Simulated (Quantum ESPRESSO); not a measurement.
# SiC (Moissanite 3C) (F-43m) in Quantum ESPRESSO: a series of runs, part 3 of 4

Quantum ESPRESSO 7.5.

## Step 5: Phonons, PBE

pw.in

```
&CONTROL
  calculation = 'scf'
  prefix = 'pwscf'
  outdir = './tmp'
  pseudo_dir = './pseudo'
  tprnfor = .true.
  tstress = .true.
  disk_io = 'low'
/
&SYSTEM
  ibrav = 0
  nat = 2
  ntyp = 2
  ecutwfc = 82
  nbnd = 9
  occupations = 'smearing'
  smearing = 'fd'
  degauss = 0.00367493
/
&ELECTRONS
  conv_thr = 4d-10
  electron_maxstep = 120
  mixing_beta = 0.5
/
ATOMIC_SPECIES
Si    28.0850 Si.upf
C     12.0110 C.upf
CELL_PARAMETERS angstrom
   0.0000000000    2.1790000000    2.1790000000
   2.1790000000    0.0000000000    2.1790000000
   2.1790000000    2.1790000000    0.0000000000
ATOMIC_POSITIONS crystal
Si     0.0000000000    0.0000000000    0.0000000000
C      0.7500000000    0.7500000000    0.7500000000
K_POINTS automatic
6 6 6 1 1 1
```

scf2.in

```
&CONTROL
  calculation = 'scf'
  prefix = 'pwscf'
  outdir = './tmp'
  pseudo_dir = './pseudo'
  tprnfor = .true.
  tstress = .true.
  disk_io = 'low'
/
&SYSTEM
  ibrav = 0
  nat = 2
  ntyp = 2
  ecutwfc = 82
  nbnd = 9
  occupations = 'fixed'
/
&ELECTRONS
  conv_thr = 1d-13
  electron_maxstep = 120
  mixing_beta = 0.5
  startingpot = 'file'
  startingwfc = 'file'
/
ATOMIC_SPECIES
Si    28.0850 Si.upf
C     12.0110 C.upf
CELL_PARAMETERS angstrom
   0.0000000000    2.1790000000    2.1790000000
   2.1790000000    0.0000000000    2.1790000000
   2.1790000000    2.1790000000    0.0000000000
ATOMIC_POSITIONS crystal
Si     0.0000000000    0.0000000000    0.0000000000
C      0.7500000000    0.7500000000    0.7500000000
K_POINTS automatic
6 6 6 1 1 1
```

ph.in

```
phonons of SiC
&INPUTPH
  prefix = 'pwscf'
  outdir = './tmp'
  tr2_ph = 1d-16
  fildyn = 'dyn'
  niter_ph = 60
  alpha_mix(1) = 0.7
  epsil = .true.
/
0.0000000000 0.0000000000 0.0000000000
```

dynmat.in

```
&INPUT
  fildyn = 'dyn'
  asr = 'crystal'
  lperm = .true.
  filout = 'dynmat.disp'
  fileig = 'dynmat.eig'
/
```

dynmat_lo.in

```
&INPUT
  fildyn = 'dyn'
  asr = 'crystal'
  filout = 'dynmat_lo.disp'
  fileig = 'dynmat_lo.eig'
  q(1) = 0
  q(2) = 0
  q(3) = 1
/
```

Potentials or basis: PseudoDojo 0.4.1 SR PBE standard.

Command:

```
> OMP_NUM_THREADS=1 pw.x -in pw.in > pw.out
> OMP_NUM_THREADS=1 pw.x -in scf2.in > scf2.out
> OMP_NUM_THREADS=1 ph.x -in ph.in > ph.out
> OMP_NUM_THREADS=1 dynmat.x -in dynmat.in > dynmat.out
> OMP_NUM_THREADS=1 dynmat.x -in dynmat_lo.in > dynmat_lo.out
```

pw.out:

```text
This program is part of the open-source Quantum ESPRESSO suite
     for quantum simulation of materials; please cite
[... 9 lines left out ...]
     --------------------
     sticks:   dense  smooth     PW     G-vecs:    dense   smooth      PW
     Sum         769     769    241                14067    14067    2421

     Using Slab Decomposition

     bravais-lattice index     =            0
     lattice parameter (alat)  =       5.8233  a.u.
     unit-cell volume          =     139.6363 (a.u.)^3
     number of atoms/cell      =            2
     number of atomic types    =            2
     number of electrons       =         8.00
     number of Kohn-Sham states=            9
     kinetic-energy cutoff     =      82.0000  Ry
     charge density cutoff     =     328.0000  Ry
     scf convergence threshold =      4.0E-10
     mixing beta               =       0.5000
     number of iterations used =            8  plain     mixing
     Exchange-correlation= PBE
                           (   1   4   3   4   0   0   0)

     celldm(1)=   5.823326  celldm(2)=   0.000000  celldm(3)=   0.000000
     celldm(4)=   0.000000  celldm(5)=   0.000000  celldm(6)=   0.000000

     crystal axes: (cart. coord. in units of alat)
               a(1) = (   0.000000   0.707107   0.707107 )
               a(2) = (   0.707107   0.000000   0.707107 )
               a(3) = (   0.707107   0.707107   0.000000 )

     reciprocal axes: (cart. coord. in units 2 pi/alat)
               b(1) = ( -0.707107  0.707107  0.707107 )
               b(2) = (  0.707107 -0.707107  0.707107 )
               b(3) = (  0.707107  0.707107 -0.707107 )

     PseudoPot. # 1 for Si read from file:
     Si.upf
     Pseudo is Norm-conserving + core correction, Zval =  4.0
     Generated using ONCVPSP code by D. R. Hamann
     Using radial grid of 1510 points,  6 beta functions with:
                l(1) =   0
                l(2) =   0
                l(3) =   1
                l(4) =   1
                l(5) =   2
                l(6) =   2

     PseudoPot. # 2 for C  read from file:
     C.upf
     Pseudo is Norm-conserving + core correction, Zval =  4.0
     Generated using ONCVPSP code by D. R. Hamann
     Using radial grid of 1248 points,  4 beta functions with:
                l(1) =   0
                l(2) =   0
                l(3) =   1
                l(4) =   1

     atomic species   valence    mass     pseudopotential
     Si                4.00    28.08500     Si( 1.00)
     C                 4.00    12.01100     C ( 1.00)

     24 Sym. Ops. (no inversion) found

   Cartesian axes

     site n.     atom                  positions (alat units)
         1        Si     tau(   1) = (   0.0000000   0.0000000   0.0000000  )
         2        C      tau(   2) = (   1.0606602   1.0606602   1.0606602  )

     number of k points=    28  Fermi-Dirac smearing, width (Ry)=  0.0037
                       cart. coord. in units 2pi/alat
        k(    1) = (   0.0589256   0.0589256   0.0589256), wk =   0.0185185
        k(    2) = (   0.1767767   0.1767767  -0.0589256), wk =   0.0555556
        k(    3) = (   0.2946278   0.2946278  -0.1767767), wk =   0.0555556
        k(    4) = (  -0.2946278  -0.2946278   0.4124790), wk =   0.0555556
        k(    5) = (  -0.1767767  -0.1767767   0.2946278), wk =   0.0555556
        k(    6) = (  -0.0589256  -0.0589256   0.1767767), wk =   0.0555556
[... 20 lines left out ...]
        k(   27) = (   0.2946278   0.2946278   0.2946278), wk =   0.0185185
        k(   28) = (  -0.2946278  -0.2946278   0.8838835), wk =   0.0555556

     Dense  grid:    14067 G-vectors     FFT dimensions: (  36,  36,  36)

     Initial potential from superposition of free atoms

     starting charge       7.9993, renormalised to       8.0000
     Starting wfcs are    8 randomized atomic wfcs +    1 random wfcs

     Self-consistent Calculation

     iteration #  1     ecut=    82.00 Ry     beta= 0.50
     Davidson diagonalization with overlap
     ethr =  1.00E-02,  avg # of iterations =  5.9

     total energy              =     -20.43239412 Ry
     estimated scf accuracy    <       0.43923558 Ry

     iteration #  2     ecut=    82.00 Ry     beta= 0.50
     Davidson diagonalization with overlap
     ethr =  5.49E-03,  avg # of iterations =  1.7

     total energy              =     -20.53656136 Ry
     estimated scf accuracy    <       0.02295496 Ry

     iteration #  3     ecut=    82.00 Ry     beta= 0.50
     Davidson diagonalization with overlap
     ethr =  2.87E-04,  avg # of iterations =  2.5
[... 29 lines left out ...]
     total energy              =     -20.54008865 Ry
     estimated scf accuracy    <       0.00000007 Ry

     iteration #  8     ecut=    82.00 Ry     beta= 0.50
     Davidson diagonalization with overlap
     ethr =  9.32E-10,  avg # of iterations =  2.0

     total energy              =     -20.54008867 Ry
     estimated scf accuracy    <          1.2E-09 Ry

     iteration #  9     ecut=    82.00 Ry     beta= 0.50
     Davidson diagonalization with overlap
     ethr =  1.46E-11,  avg # of iterations =  2.8

     End of self-consistent calculation

          k = 0.0589 0.0589 0.0589 (  1777 PWs)   bands (ev):

    -5.7783   8.7668   9.3993   9.3993  15.9617  16.9570  16.9822  16.9822
    23.2820

          k = 0.1768 0.1768-0.0589 (  1764 PWs)   bands (ev):

    -5.0651   6.4682   8.2637   9.2823  16.1297  17.2102  17.2691  18.3732
    21.3849

          k = 0.2946 0.2946-0.1768 (  1752 PWs)   bands (ev):

    -3.4171   2.8227   7.7754   8.6755  15.4792  16.8332  17.1401  19.7461
    23.1798

          k =-0.2946-0.2946 0.4125 (  1745 PWs)   bands (ev):

    -2.3191   1.1585   7.9004   8.2333  15.1405  16.4126  17.1754  20.0888
    24.7840

          k =-0.1768-0.1768 0.2946 (  1754 PWs)   bands (ev):

    -4.0435   3.9917   8.2763   8.4808  15.3425  16.8999  17.9008  19.0372
    22.3075

          k =-0.0589-0.0589 0.1768 (  1764 PWs)   bands (ev):

    -5.4188   7.6714   8.8156   9.0651  15.8806  16.7186  17.8164  17.9018
    21.2220

          k = 0.2946 0.0589 0.0589 (  1762 PWs)   bands (ev):

    -4.7108   6.4017   8.0043   8.1219  14.6054  16.7333  18.7052  19.1055
    20.9340

          k = 0.4125 0.1768-0.0589 (  1743 PWs)   bands (ev):

    -3.3703   4.1828   6.4668   7.5949  14.1454  16.8595  18.5034  20.1629
    22.5537

          k =-0.1768-0.4125 0.5303 (  1754 PWs)   bands (ev):

    -1.7401   1.7621   5.7371   7.2567  14.3447  17.2339  19.4980  20.3592
    23.0344

          k =-0.0589-0.2946 0.4125 (  1756 PWs)   bands (ev):

    -2.7802   3.2274   5.5751   7.9275  15.1459  17.1214  18.8885  19.6221
    22.4742

          k = 0.0589-0.1768 0.2946 (  1754 PWs)   bands (ev):

    -4.3709   5.2614   7.3706   8.7165  15.5036  17.2138  18.0837  18.5359
    21.4185

          k = 0.5303 0.0589 0.0589 (  1739 PWs)   bands (ev):

    -2.4029   3.4949   6.2394   6.6977  11.9474  14.7409  21.7625  21.9742
    23.4846

          k =-0.0589-0.5303 0.6482 (  1742 PWs)   bands (ev):

    -1.0157   2.2264   4.9107   6.1115  12.5550  15.8195  21.1323  22.8691
    23.2801

          k = 0.0589-0.4125 0.5303 (  1748 PWs)   bands (ev):

    -1.2747   2.2600   4.2829   6.8946  13.8970  18.1636  19.9345  20.9301
    22.3240

          k = 0.1768-0.2946 0.4125 (  1754 PWs)   bands (ev):

    -2.5754   2.0075   6.9718   8.0348  15.1477  16.4777  18.1942  20.0975
    23.4231

          k =-0.6482 0.0589 0.0589 (  1744 PWs)   bands (ev):

    -1.1399   2.0585   5.8234   6.4086  11.3319  14.3183  23.0173  23.0331
    23.9873

          k =-0.5303 0.1768-0.0589 (  1744 PWs)   bands (ev):

    -2.1506   3.1774   5.5697   6.5779  13.0889  16.1762  19.7937  21.8166
    23.3920

          k =-0.4125 0.0589 0.0589 (  1747 PWs)   bands (ev):

    -3.6823   5.0301   7.0580   7.2510  13.1265  15.5994  20.1752  20.5535
    22.2487

          k = 0.1768 0.1768 0.1768 (  1760 PWs)   bands (ev):

    -4.7190   5.1987   8.8874   8.8874  15.4827  17.4070  17.4070  18.8425
    22.6370

          k = 0.2946 0.2946 0.0589 (  1753 PWs)   bands (ev):

    -3.7100   4.1324   6.4411   8.7564  15.8918  17.3162  17.8031  19.0702
    21.4347

          k =-0.2946-0.2946 0.6482 (  1755 PWs)   bands (ev):

    -2.0077   2.5182   4.7733   7.8273  14.1972  18.5028  19.0871  20.3437
    23.1144
[... 8 lines left out ...]
    -3.0849   3.0412   7.1767   7.6594  14.2826  17.4124  18.7949  18.9867
    22.9654

          k =-0.1768-0.4125 0.7660 (  1748 PWs)   bands (ev):

    -1.7157   2.6359   4.8856   6.5737  14.5767  17.5202  18.6312  21.3620
    22.7399

          k =-0.0589-0.2946 0.6482 (  1752 PWs)   bands (ev):

    -0.8765   2.4075   4.3590   5.5612  14.2714  17.8805  19.1407  20.9076
    23.2653

          k =-0.7660 0.1768 0.1768 (  1743 PWs)   bands (ev):

    -1.0481   2.2183   4.1835   6.9288  12.6776  17.2990  21.1207  21.4524
    22.9028

          k = 0.2946 0.2946 0.2946 (  1754 PWs)   bands (ev):

    -2.8912   1.7148   8.4936   8.4936  14.9895  16.8484  16.8484  19.5476
    25.3401

          k =-0.2946-0.2946 0.8839 (  1752 PWs)   bands (ev):

    -2.0257   1.4795   6.4049   7.9802  14.6450  17.2305  18.0434  20.6661
    24.1730

     the Fermi energy is    10.3612 ev

!    total energy              =     -20.54008867 Ry
     estimated scf accuracy    <          1.5E-10 Ry
     smearing contrib. (-TS)   =      -0.00000000 Ry
     internal energy E=F+TS    =     -20.54008867 Ry

     The total energy is F=E-TS. E is the sum of the following terms:
     one-electron contribution =       5.61537793 Ry
     hartree contribution      =       2.33367910 Ry
     xc contribution           =      -7.55792393 Ry
     ewald contribution        =     -20.93122177 Ry

     convergence has been achieved in   9 iterations

     Forces acting on atoms (cartesian axes, Ry/au):

     atom    1 type  1   force =     0.00000000    0.00000000    0.00000000
     atom    2 type  2   force =     0.00000000    0.00000000    0.00000000

     Total force =     0.000000     Total SCF correction =     0.000000

     Computing stress (Cartesian axis) and pressure

          total   stress  (Ry/bohr**3)                   (kbar)     P=       32.13
   0.00021843  -0.00000000   0.00000000           32.13       -0.00        0.00
  -0.00000000   0.00021843  -0.00000000           -0.00       32.13       -0.00
   0.00000000  -0.00000000   0.00021843            0.00       -0.00       32.13

=------------------------------------------------------------------------------=
   JOB DONE.
=------------------------------------------------------------------------------=
```

Wall time 43 s (1 thread of Intel Xeon 6975P-C (Granite Rapids), shared host); peak memory 0.05 GiB.

What came out:

```
Free energy                                             : -279.4621 eV
Pressure after relaxing                                 : 3.2 GPa
Electronic dielectric tensor (diagonal)                 : 6.92
Born charges (mean of the diagonal)                     : Si +2.70; C -2.70 e
Highest phonon frequency at Γ, LO-TO splitting left out : 790 cm⁻¹
Static dielectric tensor (diagonal)                     : 10.22
```

Phonon frequencies in cm⁻¹ (negative: imaginary):
```tsv
q point	frequencies
(0.000, 0.000, 0.000)	1 1 1 790 790 790
```

Electronic dielectric tensor:
```
6.92 0.00 0.00
0.00 6.92 0.00
0.00 0.00 6.92
```

Born effective charge tensors (e):
atom 1, Si
```
2.70 0.00 0.00
0.00 2.70 0.00
0.00 0.00 2.70
```
atom 2, C
```
-2.70  0.00  0.00
 0.00 -2.70  0.00
 0.00  0.00 -2.70
```

Optical modes at Γ, degenerate ones joined, polar ones without the macroscopic field:
```tsv
cm⁻¹	components	symmetry	active in	IR intensity, summed ((D/Å)²/amu)
790	3	T2	IR and Raman	60.01
```

Zone-centre frequencies without and with the macroscopic field along z (cm⁻¹):
|  | optical modes in rising order |
| --- | --- |
| without | 790 790 790 |
| with the field | 790 790 960 |

Static dielectric tensor, electrons and zone-centre modes:
```
10.22  0.00  0.00
 0.00 10.22  0.00
 0.00  0.00 10.22
```

Caveat: the cell is more than 3 GPa from zero pressure, which shifts response properties.

(Continued in part 4 of 4.)
